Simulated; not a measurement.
NiI2, one cell by several methods

```
Ni I
1.0
     1.94750    1.12439    6.54333
    -1.94750    1.12439    6.54333
     0.00000   -2.24878    6.54333
Ni I
1 2
Direct
  0.00000 0.00000 0.00000
  0.25000 0.25000 0.25000
  0.75000 0.75000 0.75000
```

Atom numbers follow the list: Ni1, I2, I3.

The cell is COD entry 1010056, as deposited and not checked against the literature; nothing was relaxed. It differs from other determinations.

The magnetic state is the one reached from the start moments; no search over orders was made, so it needn't be the ground state.

No spin–orbit coupling, which matters for the heavy atoms here.

Levels of theory: DFT, PBE, PAW with the program's default frozen-core files, scalar-relativistic; DFT, PBE, all-electron PAW with datasets made for the crystal, scalar-relativistic; DFT, PBE, all-electron LAPW, scalar-relativistic.

For PAW: a Γ-centred 10×10×10 k mesh, Fermi–Dirac smearing of 0.03 eV, cutoff 420 eV, spin-polarised from start moments Ni1 1.5 μB. The crystal-made all-electron datasets (AE datasets) take a cutoff of 260 eV at this cell. LAPW targets a basis error of 1 meV/atom. The runs share mesh, smearing and spin set-up. Plane-wave (PAW) pressures include the program's estimate of the Pulay term.

Stress and pressure are positive in compression.

Levels count from the Fermi level.

```json
{"quantity": "pressure (GPa)", "PAW": "?", "AE datasets": "-0.19", "LAPW": "-0.19"}
{"quantity": "stress xx (GPa)", "PAW": "0.60", "AE datasets": "0.63", "LAPW": "0.64"}
{"quantity": "stress zz (GPa)", "PAW": "-1.88", "AE datasets": "-1.85", "LAPW": "-1.84"}
{"quantity": "force on I2, z (eV/Å)", "PAW": "0.808", "AE datasets": "0.805", "LAPW": "0.805"}
{"quantity": "moment of the cell (μB)", "PAW": "1.982", "AE datasets": "1.986", "LAPW": "1.986"}
{"quantity": "highest filled spin-up level at S2 (eV)", "PAW": "-0.966", "AE datasets": "-0.983", "LAPW": "-0.983"}
{"quantity": "lowest empty spin-up level at S2 (eV)", "PAW": "3.333", "AE datasets": "3.329", "LAPW": "3.329"}
{"quantity": "highest filled spin-up level at Γ (eV)", "PAW": "?", "AE datasets": "-0.173", "LAPW": "-0.173"}
{"quantity": "lowest empty spin-up level at Γ (eV)", "PAW": "3.423", "AE datasets": "3.420", "LAPW": "3.420"}
{"quantity": "highest filled spin-up level at S0 (eV)", "PAW": "-0.966", "AE datasets": "-0.983", "LAPW": "-0.983"}
{"quantity": "lowest empty spin-up level at S0 (eV)", "PAW": "3.333", "AE datasets": "3.329", "LAPW": "3.329"}
```

Task: Give the missing entry: row "highest filled spin-up level at Γ (eV)", column "PAW".

Result: -0.161.

Task: Give the missing entry: row "pressure (GPa)", column "PAW".

Result: -0.23.

Time and hardware: 3 timed runs behind this (inputs of 3 atoms) needed 49 s to 2 min of wall time each, on one thread (processor not recorded). The program was a development build.
